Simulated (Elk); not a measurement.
# TaS2 (Fmm2) in Elk: second-harmonic response with LDA

Aim: the second-harmonic response of TaS2 with LDA.

Everything below comes from runs of Elk 11.2.3 (patched build). Logs are shortened: lines on timing, memory, paths and dates and some standing lists are left out, and cuts for length are marked.

### 1 The structure

It takes space group Fmm2 (No. 42, orthorhombic). Conventional cell: a = 3.344 Å, b = 22.862 Å, c = 5.791 Å, α = 90.00°, β = 90.00°, γ = 90.00°. Around Ta (site symmetry mm2) lie 6 S at 2.48 Å. Around S (site symmetry m) lie 3 Ta at 2.48 Å.

Measurements of this composition are mostly on another form, of space group No. 194.

### 2 Second-harmonic response, LDA

elk.in reads:

```
tasks
  0
  120
  125

xctype
  3

rgkmax
  7.0

gmaxvr
  12.0

lmaxo
  7

nempty
  30

epspot
  1e-06

epsengy
  1e-05

maxscl
  120

stype
  1

swidth
  0.003674932

wplot
  60 100 0
  0.0 0.3

optcomp
  1 2 3
  3 3 3
  3 1 1

sppath
  './'

avec
  0.00000000000 21.60146510673 5.47216642239
  3.15915574056 0.00000000000 5.47216642239
  3.15915574056 21.60146510673 0.00000000000

atoms
  2
  'Ta.in'
  1
  0.9244254900 0.9244254900 0.0755745100   0.000 0.000 0.000
  'S.in'
  2
  0.3256342800 0.1899402600 0.8100597400   0.000 0.000 0.000
  0.1899402600 0.3256342800 0.6743657200   0.000 0.000 0.000

ngridk
  7 7 7
```

Ta.in reads:

```
 'Ta'                                       : spsymb
 'tantalum'                                 : spname
  -73.0000                                  : spzn
   329847.8435                              : spmass
  0.234082E-06    2.5000    44.8877    700    : rminsp, rmt, rmaxsp, nrmt
  21                                        : nstsp
   1   0   1   2.00000  T                   : nsp, lsp, ksp, occsp, spcore
   2   0   1   2.00000  T
   2   1   1   2.00000  T
   2   1   2   4.00000  T
   3   0   1   2.00000  T
   3   1   1   2.00000  T
   3   1   2   4.00000  T
   3   2   2   4.00000  T
   3   2   3   6.00000  T
   4   0   1   2.00000  T
   4   1   1   2.00000  T
   4   1   2   4.00000  T
   4   2   2   4.00000  T
   4   2   3   6.00000  T
   4   3   3   6.00000  F
   4   3   4   8.00000  F
   5   0   1   2.00000  F
   5   1   1   2.00000  F
   5   1   2   4.00000  F
   5   2   2   3.00000  F
   6   0   1   2.00000  F
   1                                        : apword
    0.1500   0  F                           : apwe0, apwdm, apwve
   0                                        : nlx
   7                                        : nlorb
   0   2                                    : lorbl, lorbord
    0.1500   0  F                           : lorbe0, lorbdm, lorbve
    0.1500   1  F
   1   2                                    : lorbl, lorbord
    0.1500   0  F                           : lorbe0, lorbdm, lorbve
    0.1500   1  F
   2   2                                    : lorbl, lorbord
    0.1500   0  F                           : lorbe0, lorbdm, lorbve
    0.1500   1  F
   3   2                                    : lorbl, lorbord
    0.1500   0  F                           : lorbe0, lorbdm, lorbve
    0.1500   1  F
   3   2                                    : lorbl, lorbord
    0.1500   0  F                           : lorbe0, lorbdm, lorbve
   -0.8655   0  T
   0   2                                    : lorbl, lorbord
    0.1500   0  F                           : lorbe0, lorbdm, lorbve
   -2.6690   0  T
   1   2                                    : lorbl, lorbord
    0.1500   0  F                           : lorbe0, lorbdm, lorbve
   -1.3498   0  T
```

S.in reads:

```
 'S'                                        : spsymb
 'sulphur'                                  : spname
  -16.0000                                  : spzn
   58450.91931                              : spmass
  0.500000E-06    1.9700    35.5775    400    : rminsp, rmt, rmaxsp, nrmt
   7                                        : nstsp
   1   0   1   2.00000  T                   : nsp, lsp, ksp, occsp, spcore
   2   0   1   2.00000  T
   2   1   1   2.00000  T
   2   1   2   4.00000  T
   3   0   1   2.00000  F
   3   1   1   2.00000  F
   3   1   2   2.00000  F
   1                                        : apword
    0.1500   0  F                           : apwe0, apwdm, apwve
   0                                        : nlx
  4    : nlorb
   0   2                                    : lorbl, lorbord
    0.1500   0  F                           : lorbe0, lorbdm, lorbve
    0.1500   1  F
   1   2                                    : lorbl, lorbord
    0.1500   0  F                           : lorbe0, lorbdm, lorbve
    0.1500   1  F
   0   2                                    : lorbl, lorbord
    0.1500   0  F                           : lorbe0, lorbdm, lorbve
   -0.6346   0  T
   2   2
    0.3000   0  F
    0.3000   1  F
```

Potentials or basis: APW+lo light.

The run is started by

```sh
$ OMP_NUM_THREADS=4 elk
```

INFO.OUT:

```text
┌─────────────────────────┐
│ Elk code version 11.2.3 │
└─────────────────────────┘

All units are atomic (Hartree, Bohr, etc.)

┌─────────────────────────────────────────────────┐
│ Ground-state run starting from atomic densities │
└─────────────────────────────────────────────────┘

Lattice vectors :
   0.000000000       21.60146511       5.472166422
   3.159155741       0.000000000       5.472166422
   3.159155741       21.60146511       0.000000000

Reciprocal lattice vectors :
 -0.9944405758      0.1454342397      0.5741040040
  0.9944405758     -0.1454342397      0.5741040040
  0.9944405758      0.1454342397     -0.5741040040

Unit cell volume      :    746.8674576
Brillouin zone volume :   0.3321207945

Muffin-tin inner radius fraction :   0.1000000000E-01

Nuclei treated as point charges

Species : 1 (Ta)
 parameters loaded from : Ta.in
 name : tantalum
 nuclear charge    :   -73.00000000
 electronic charge :    73.00000000
 atomic mass :    329847.8435
 muffin-tin radius :    2.500000000
 number of radial points in muffin-tin :    697
 inner part over the whole radius :   0.9781240296E-02
 number on inner part of muffin-tin    :    498
 approximate nuclear radius :   0.1005189763E-03
 number of mesh points to nuclear radius :    262
 atomic positions (lattice), magnetic fields (Cartesian) :
  1 :   0.00000000  0.00000000  0.00000000    0.00000000  0.00000000  0.00000000

Species : 2 (S)
 parameters loaded from : S.in
 name : sulphur
 nuclear charge    :   -16.00000000
 electronic charge :    16.00000000
 atomic mass :    58450.91931
 muffin-tin radius :    1.970000000
 number of radial points in muffin-tin :    397
 inner part over the whole radius :   0.9654048755E-02
 number on inner part of muffin-tin    :    276
 approximate nuclear radius :   0.6195814986E-04
 number of mesh points to nuclear radius :    127
 atomic positions (lattice), magnetic fields (Cartesian) :
  1 :   0.40120879  0.26551477  0.73448523    0.00000000  0.00000000  0.00000000
  2 :   0.26551477  0.40120879  0.59879121    0.00000000  0.00000000  0.00000000

Total number of atoms per unit cell :    3
Total muffin-tin volume :    129.4995740
 ratio of muffin-tin to unit cell volume :   0.1733903020

Spin treatment :
 spin-unpolarised

Number of Bravais lattice symmetries :    8
Number of crystal symmetries         :    4
Crystal has no inversion symmetry
Complex Hermitian eigensolver will be used

[... 69 lines left out ...]
 electron-nuclear            :     -41573.915036539
 Madelung                    :     -20431.835185060
 xc potential                :     -463.87094521081
 exchange                    :     -346.93808532401
 correlation                 :     -10.035231992287
 total energy                :     -16413.425669409
[... 9 lines left out ...]
Charges :
 core                        :    66.00000000
 valence                     :    39.00000000
 interstitial                :    6.469005128
 muffin-tins (core leakage)
  species : 1 (Ta)
   atom 1                    :    70.48149649     ( -0.2966789495E-05)
  species : 2 (S)
   atom 1                    :    14.02474919     (  0.3279437187E-03)
   atom 2                    :    14.02474919     (  0.3279437187E-03)
 total in muffin-tins        :    98.53099487
 total calculated charge     :    104.9990759
 total charge                :    105.0000000
 error                       :   0.9240731802E-03

┌─────────────────┐
│ Loop number : 2 │
└─────────────────┘

Energies :
 Fermi                       :    -0.48334341957050E-01
 sum of occupied eigenvalues :     -10033.425432304
 electron kinetic            :      18320.199456127
 core electron kinetic       :      17707.549541260
 Coulomb                     :     -34376.857342351
 Coulomb potential           :     -27889.353900227
 nuclear-nuclear             :      349.92659088562
 electron-nuclear            :     -41574.606494786
 Madelung                    :     -20432.180392238
 xc potential                :     -464.27098820428
 exchange                    :     -346.94421584961
 correlation                 :     -10.035312742729
 total energy                :     -16413.637414817
[... 9 lines left out ...]
Charges :
 core                        :    66.00000000
 valence                     :    39.00000000
 interstitial                :    6.469616988
 muffin-tins (core leakage)
  species : 1 (Ta)
   atom 1                    :    70.49225365     ( -0.2970169689E-05)
  species : 2 (S)
   atom 1                    :    14.01906468     (  0.3280330732E-03)
   atom 2                    :    14.01906468     (  0.3280330732E-03)
 total in muffin-tins        :    98.53038301
 total calculated charge     :    104.9990754
 total charge                :    105.0000000
 error                       :   0.9246435837E-03

RMS change in Kohn-Sham potential (target) :   0.1266821205     (  0.1000000000E-05)
Absolute change in total energy (target)   :   0.2117454072     (  0.1000000000E-04)

[... 14 loops left out; their totals and residuals stand in TOTENERGY.OUT and RMSDVS.OUT ...]

┌──────────────────┐
│ Loop number : 17 │
└──────────────────┘

Energies :
 Fermi                       :     0.22186060700850E-01
 sum of occupied eigenvalues :     -10029.856212983
 electron kinetic            :      18325.461930504
 core electron kinetic       :      17708.430007647
 Coulomb                     :     -34381.342250901
 Coulomb potential           :     -27881.536213411
 nuclear-nuclear             :      349.92659088562
 electron-nuclear            :     -41591.439804515
 Madelung                    :     -20440.574144196
 xc potential                :     -473.78193007547
 exchange                    :     -347.10993565795
 correlation                 :     -10.037003604612
 total energy                :     -16413.027259660
[... 9 lines left out ...]
Charges :
 core                        :    66.00000000
 valence                     :    39.00000000
 interstitial                :    6.517726802
 muffin-tins (core leakage)
  species : 1 (Ta)
   atom 1                    :    70.83361664     ( -0.3079778658E-05)
  species : 2 (S)
   atom 1                    :    13.82432828     (  0.3229237018E-03)
   atom 2                    :    13.82432828     (  0.3229237018E-03)
 total in muffin-tins        :    98.48227320
 total calculated charge     :    104.9990654
 total charge                :    105.0000000
 error                       :   0.9345847709E-03

RMS change in Kohn-Sham potential (target) :   0.1929408150E-07 (  0.1000000000E-05)
Absolute change in total energy (target)   :   0.1098022040E-05 (  0.1000000000E-04)

Convergence targets achieved

┌──────────────────┐
│ Loop number : 18 │
└──────────────────┘

Energies :
 Fermi                       :     0.22186064602965E-01
 sum of occupied eigenvalues :     -10029.856212869
 electron kinetic            :      18325.461930845
 core electron kinetic       :      17708.430007944
 Coulomb                     :     -34381.342251173
 Coulomb potential           :     -27881.536215851
 nuclear-nuclear             :      349.92659088562
 electron-nuclear            :     -41591.439802616
 Madelung                    :     -20440.574143247
 xc potential                :     -473.78192786350
 exchange                    :     -347.10993566270
 correlation                 :     -10.037003604461
 total energy                :     -16413.027259595
[... 9 lines left out ...]
Charges :
 core                        :    66.00000000
 valence                     :    39.00000000
 interstitial                :    6.517726796
 muffin-tins (core leakage)
  species : 1 (Ta)
   atom 1                    :    70.83361660     ( -0.3079780790E-05)
  species : 2 (S)
   atom 1                    :    13.82432830     (  0.3229236956E-03)
   atom 2                    :    13.82432830     (  0.3229236956E-03)
 total in muffin-tins        :    98.48227320
 total calculated charge     :    104.9990654
 total charge                :    105.0000000
 error                       :   0.9345847645E-03

┌──────────────────────────────┐
│ Self-consistent loop stopped │
└──────────────────────────────┘

Warning : core states of species 2 leak from the muffin-tin :   0.3229236956E-03

Wrote STATE.OUT
```

It took 2.1 min on 4 threads of Arm Neoverse V2, shared host; peak memory 0.42 GiB.

What came out:

```
Free energy                          : -446621.2242 eV
Band gap on the k mesh               : none (metal or under the smearing width)
Density of states at the Fermi level : 1.23 states/eV per cell
```

Caveat: the basis is light, so values aren't converged; this program's response values are known to be off in such a case and aren't listed; some core charge leaks from the spheres. The run has no spin-orbit coupling, so splittings on Ta are missing.
